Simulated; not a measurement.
Input and command of a calculation (plane waves; scalar-relativistic PAW potentials unless the input names others):

```yaml
crystal:
  lattice:
    - [4.4255081941, 0.0, 0.0]
    - [-2.2127540971, 3.8326025208, 0.0]
    - [0.0, 0.0, 26.2268246187]
  atoms:
    - { symbol: Mo, position: [0.6666666667, 0.3333333334, 0.3240956587] }
    - { symbol: Mo, position: [0.3333333333, 0.6666666666, 0.3585395188] }
    - { symbol: Mo, position: [0.0, 0.0, 0.3929833788] }
    - { symbol: Mo, position: [0.6666666667, 0.3333333334, 0.4274272389] }
    - { symbol: Mo, position: [0.3333333333, 0.6666666666, 0.4624069689] }
    - { symbol: Mo, position: [0.0, 0.0, 0.4965046694] }
    - { symbol: Mo, position: [0.6666666667, 0.3333333334, 0.5359650678] }
    - { symbol: Mo, position: [0.3333333333, 0.6666666666, 0.5625108598] }
    - { symbol: Mo, position: [0.0, 0.0, 0.5900063126] }
    - { symbol: Cu, position: [0.5, 0.25, 0.663860127] }
basis:
  ecutwfc: 420
kpoints:
  mp_grid: { grid: [9, 9, 1] }
hamiltonian:
  xc: revpbe
scf:
  occupations: { method: cold, width: 0.05 }
  convergence: { dr2_threshold: 1.0e-09 }
output:
  forces: true
  eigenvalues: true
  stress: true
efield:
  axis: 3
  dipole_correction: true
  ramp_width: 0.04
```

```bash
dft run input.yaml --threads 2 --pin off --max-ram 5120MiB --backend cpu --events-out ev --progress --plain --runs-dir out
```

Abridged log:
```
Pseudopotentials: kind: paw
Pseudopotential: Mo, paw, valence charge 14, recommended cutoff 420 eV (normal)
Pseudopotential: Cu, paw, valence charge 19, recommended cutoff 420 eV (normal)
Functional definition: revPBE
Crystal: 10 atoms, lattice volume = 444.839 Å³
Basis set: ecut = 420 eV, 8745 PW (Γ), exchange–correlation on 60×60×360 points (8 copies of the dense FFT grid, shifted against one another)
Bands: 87, of which v1, the nominal top of the filled ones, is band 73 counted from 1 (72 counted from 0)
Symmetry: 2 space group operations
Space group: Cm (ITA 8), of the structure as read, at distance tolerance 7.6e-5 Å
k-points: 25 of 81 (time reversal used)
Initial density: superposition of atomic densities (neutral atoms: chi_scale 0, normalization atom), corrected by the library's trained network
Initial wavefunctions: pseudopotential atomic-orbital guess
Functional: x = revpbe(κ = 1.245, μ = 0.21951497), c = pbe(β = 0.06672455)
SCF iter   1: F=—  HF=-51270.576202 eV  |F-HF|=—  |Δ(HF+E_count)|=         —  Δρ=7.80e-3  dr2=2.11e0  ethr=1.77e-3  p=-0.004 e·Å  D=-1.44e-3 V/Å  ΔV_dip=0.04 eV  dr2_dipole=1.80e-1  V_vac-E_F(+/−)=3.59/3.55 eV  ⟨swp⟩=9.2  Hψ=10245  notcnv=0
efield: sawtooth ramp at fractional position 0.9740 (placed from the atoms, in the widest stretch of the axis that holds none; the zero of the levels goes with the place), width 0.0400; the density the first Hamiltonian is built on has a dipole p = -0.004 e·Å; the dipole correction subtracts the counter field D = -1.44e-3 V/Å, which shifts the + side's vacuum level by +0.04 eV against the − side's; the planar-averaged density in the ramp window peaks in size at 3.1e-6 e/Å³
SCF iter   2: F=—  HF=-51270.530711 eV  |F-HF|=—  |Δ(HF+E_count)|=   4.55e-2  S|Δr|=    0.00e0  Δρ=6.36e-3  dr2=4.06e-1  ethr=1.46e-3  p=-0.018 e·Å  D=-7.37e-3 V/Å  ΔV_dip=0.19 eV  dr2_dipole=5.07e-3  V_vac-E_F(+/−)=3.76/3.57 eV  ⟨swp⟩=2.0  Hψ=2696  notcnv=0  defer=177
SCF iter   3: F=—  HF=-51270.503200 eV  |F-HF|=—  |Δ(HF+E_count)|=   2.75e-2  S|Δr|=    0.00e0  Δρ=3.78e-3  dr2=8.67e-2  ethr=2.80e-4  p=-0.022 e·Å  D=-9.03e-3 V/Å  ΔV_dip=0.24 eV  dr2_dipole=1.03e-2  V_vac-E_F(+/−)=3.80/3.57 eV  ⟨swp⟩=2.2  Hψ=2933  notcnv=0  defer=177
SCF iter   4: F=—  HF=-51270.498883 eV  |F-HF|=—  |Δ(HF+E_count)|=   4.32e-3  S|Δr|=    0.00e0  Δρ=2.37e-3  dr2=2.19e-2  ethr=5.98e-5  p=-0.021 e·Å  D=-8.74e-3 V/Å  ΔV_dip=0.23 eV  dr2_dipole=4.82e-4  V_vac-E_F(+/−)=3.80/3.57 eV  ⟨swp⟩=2.1  Hψ=4491  notcnv=0  defer=175
SCF iter   5: F=—  HF=-51270.496163 eV  |F-HF|=—  |Δ(HF+E_count)|=   2.72e-3  S|Δr|=    0.00e0  Δρ=2.80e-4  dr2=1.16e-3  ethr=1.51e-5  p=-0.023 e·Å  D=-9.53e-3 V/Å  ΔV_dip=0.25 eV  dr2_dipole=2.90e-4  V_vac-E_F(+/−)=3.83/3.58 eV  ⟨swp⟩=2.4  Hψ=3849  notcnv=0  defer=175
SCF iter   6: F=—  HF=-51270.496208 eV  |F-HF|=—  |Δ(HF+E_count)|=   4.56e-5  S|Δr|=    0.00e0  Δρ=1.90e-4  dr2=3.95e-4  ethr=7.98e-7  p=-0.025 e·Å  D=-1.01e-2 V/Å  ΔV_dip=0.27 eV  dr2_dipole=3.40e-5  V_vac-E_F(+/−)=3.84/3.58 eV  ⟨swp⟩=2.1  Hψ=2673  notcnv=0  defer=175
SCF iter   7: F=—  HF=-51270.496200 eV  |F-HF|=—  |Δ(HF+E_count)|=   8.00e-6  S|Δr|=    0.00e0  Δρ=6.69e-5  dr2=3.74e-5  ethr=2.72e-7  p=-0.026 e·Å  D=-1.04e-2 V/Å  ΔV_dip=0.27 eV  dr2_dipole=3.06e-6  V_vac-E_F(+/−)=3.85/3.58 eV  ⟨swp⟩=2.0  Hψ=2748  notcnv=0  defer=175
SCF iter   8: F=—  HF=-51270.496201 eV  |F-HF|=—  |Δ(HF+E_count)|=   8.23e-7  S|Δr|=    0.00e0  Δρ=3.74e-5  dr2=8.16e-6  ethr=2.58e-8  p=-0.026 e·Å  D=-1.06e-2 V/Å  ΔV_dip=0.28 eV  dr2_dipole=1.70e-6  V_vac-E_F(+/−)=3.86/3.58 eV  ⟨swp⟩=3.0  Hψ=3299  notcnv=0  defer=175
SCF iter   9: F=—  HF=-51270.496714 eV  |F-HF|=—  |Δ(HF+E_count)|=   5.13e-4  S|Δr|=    0.00e0  Δρ=1.26e-5  dr2=8.68e-7  ethr=5.63e-9  p=-0.026 e·Å  D=-1.07e-2 V/Å  ΔV_dip=0.28 eV  dr2_dipole=1.25e-7  V_vac-E_F(+/−)=3.86/3.58 eV  ⟨swp⟩=2.0  Hψ=2670  notcnv=0  defer=175
SCF iter  10: F=—  HF=-51270.496715 eV  |F-HF|=—  |Δ(HF+E_count)|=   8.24e-7  S|Δr|=    0.00e0  Δρ=3.77e-6  dr2=1.77e-7  ethr=5.99e-10  p=-0.026 e·Å  D=-1.07e-2 V/Å  ΔV_dip=0.28 eV  dr2_dipole=3.74e-8  V_vac-E_F(+/−)=3.86/3.58 eV  ⟨swp⟩=2.5  Hψ=3265  notcnv=0  defer=175
SCF iter  11: F=—  HF=-51270.496715 eV  |F-HF|=—  |Δ(HF+E_count)|=   1.66e-7  S|Δr|=    0.00e0  Δρ=1.69e-6  dr2=2.64e-8  ethr=1.22e-10  p=-0.026 e·Å  D=-1.07e-2 V/Å  ΔV_dip=0.28 eV  dr2_dipole=5.54e-10  V_vac-E_F(+/−)=3.86/3.58 eV  ⟨swp⟩=2.1  Hψ=2821  notcnv=0  defer=175
SCF iter  12: F=—  HF=-51270.496715 eV  |F-HF|=—  |Δ(HF+E_count)|=   3.00e-8  S|Δr|=    0.00e0  Δρ=6.19e-7  dr2=4.38e-9  ethr=1.82e-11  p=-0.026 e·Å  D=-1.07e-2 V/Å  ΔV_dip=0.28 eV  dr2_dipole=1.57e-10  V_vac-E_F(+/−)=3.86/3.58 eV  ⟨swp⟩=2.3  Hψ=3081  notcnv=0  defer=175
SCF iter  13: F=—  HF=-51270.496715 eV  |F-HF|=—  |Δ(HF+E_count)|=   1.66e-9  S|Δr|=    0.00e0  Δρ=5.26e-7  dr2=1.12e-9  ethr=1.00e-12  p=-0.026 e·Å  D=-1.07e-2 V/Å  ΔV_dip=0.28 eV  dr2_dipole=1.09e-10  V_vac-E_F(+/−)=3.86/3.58 eV  ⟨swp⟩=14.6  Hψ=10702  notcnv=0
SCF iter  14: F=-51270.496715 eV  HF=-51270.496715 eV  |F-HF|=1.75e-10  |Δ(HF+E_count)|=   2.75e-9  S|Δr|=    0.00e0  Δρ=1.39e-7  dr2=1.30e-10  ethr=1.00e-12  p=-0.026 e·Å  D=-1.07e-2 V/Å  ΔV_dip=0.28 eV  dr2_dipole=1.18e-11  V_vac-E_F(+/−)=3.86/3.58 eV  ⟨swp⟩=5.0  Hψ=6984  notcnv=0
SCF 1 converged in 14 iterations: F = -51270.496715 eV  dr2 = 1.30e-10
SCF converged after 14 iterations
Stability not checked: this state was not tested for a lower state beside it, because cold or Methfessel-Paxton smearing, or corrected tetrahedra, fill the levels in a way that the test cannot read (fill_not_monotonic; see scf.lower_state_search)
Free energy (F): -51270.496715 eV
Harris-Foulkes:  -51270.496715 eV  (|F-HF|=1.75e-10)
Internal energy: -51270.494520 eV  (E = F + TS)
E sigma→0 (E₀):  -51270.495983 eV
Entropy (-TS):   -0.002195 eV (-0.220 meV/atom)
Fermi energy:    4.719922 eV
Dipole field:    D = -0.010675 V/Å  (p = -0.026242 e·Å, saw-weighted, corrected)
Work function:   Φ+ = 3.8598 eV   Φ− = 3.5799 eV
Levels:          The Fermi level and band energies are counted from a zero that moves with the ramp; work functions are not
--- Forces (eV/Å), atoms counted from 1 ---
  atom   1  Mo    -0.01793200    -0.01035304     1.50645205
  atom   2  Mo    -0.03806461    -0.02197661    -0.40597705
  atom   3  Mo     0.04227501     0.02440749    -0.86770173
  atom   4  Mo     0.00761603     0.00439712    -0.99662137
  atom   5  Mo     0.00948398     0.00547558    -0.29142499
  atom   6  Mo    -0.01742994    -0.01006318    -0.18275130
  atom   7  Mo     0.00807916     0.00466451    -0.43287148
  atom   8  Mo    -0.09400832    -0.05427573     1.02248276
  atom   9  Mo     0.04722922     0.02726780     1.87460630
  atom  10  Cu     0.05275288     0.03045689    -1.22618816
--- Stress (GPa, compression-positive) ---
       -0.243998       0.109378       0.098949
        0.109378      -0.370297       0.057129
        0.098949       0.057129      -0.138301
  P = ⅓ Tr σ = -0.2509 GPa (-2.509 kbar)
```

Apart from outputs and empty bands, the input differs from a reference run on usual settings in hamiltonian.xc: "pbesol" → "revpbe"; scf.convergence.dr2_threshold: not typed → 1e-09; scf.occupations.method: "gaussian" → "cold"; scf.occupations.width: 0.1 → 0.05. The reference, at the same geometry (not necessarily relaxed), gave pressure -3.47 GPa (averaged over a cell that holds vacuum), largest force 2.167 eV/Å, no gap on the mesh. This run converged in 14 SCF iterations (reference: 10) with a total energy on another zero, pressure -0.25 GPa (averaged over a cell that holds vacuum), largest force 1.875 eV/Å, no gap on the mesh.

The run took 51 s on 2 threads of Intel(R) Xeon(R) Platinum 8375C CPU @ 2.90GHz (Ice Lake), with other jobs on the host, peak memory 1.2 GiB.